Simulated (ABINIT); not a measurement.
The system is TiSe.

```
CELL_PARAMETERS angstrom
3.55900 0.00000 0.00000
-1.77950 3.08218 0.00000
0.00000 0.00000 6.22000
ATOMIC_POSITIONS crystal
Se 0.66667 0.33333 0.75000
Se 0.33333 0.66667 0.25000
Ti 0.00000 0.00000 0.50000
Ti 0.00000 0.00000 0.00000
```

* Program: ABINIT 10.8.3 (patched build)
* Task: relaxation of cell and atoms
* Functional: AM05
* Potentials or basis: JTH PAW PBE v2.0
* Cutoff: 490 eV
* k mesh: 7 × 7 × 4
* Occupations: fermi-dirac, width 0.05 eV
* Spin: no spin polarisation

At the start: pressure -0.8 GPa; volume 17.06 Å³/atom.

Problem. Where does the relaxation end?

Solution. Over 7 steps the energy falls by 65.9 meV/atom and the volume is 16.46 Å³/atom (-3.5 %); space group P6_3/mmc (No. 194, to 0.05 Å).

Step by step:
| step | energy change (eV) | largest force (eV/Å) | pressure (GPa) | volume (Å³) |
| --- | --- | --- | --- | --- |
| 1 | 0.0000 | 0.0000 | -0.84 | 68.23 |
| 2 | -0.0261 | 0.0000 | -0.77 | 68.05 |
| 3 | 0.9424 | 0.0000 | 12.79 | 59.28 |
| 4 | -0.2041 | 0.0000 | -0.74 | 66.96 |
| 5 | -0.2583 | 0.0000 | -0.31 | 66.18 |
| 6 | -0.2634 | 0.0000 | 0.03 | 65.77 |
| 7 | -0.2636 | 0.0000 | -0.02 | 65.83 |

Final structure:
```xyz
4
Lattice="3.3512 0.0000 0.0000 -1.6756 2.9022 0.0000 0.0000 0.0000 6.7681" Properties=species:S:1:pos:R:3 pbc="T T T"
Se    1.6756    0.9674    5.0761
Se    0.0000    1.9348    1.6920
Ti    0.0000    0.0000    3.3841
Ti    0.0000    0.0000    0.0000
```

Caveat: the PAW data sets were made with another functional, which shifts forces and pressure a little.

Cost: the AM05 cell relaxation behind this (4 atoms in its input) took 6.5 min of wall time on one thread of Arm Neoverse V1. Launch command: `abinit run.abi > log 2>&1`. The host was shared, so the time is rough.
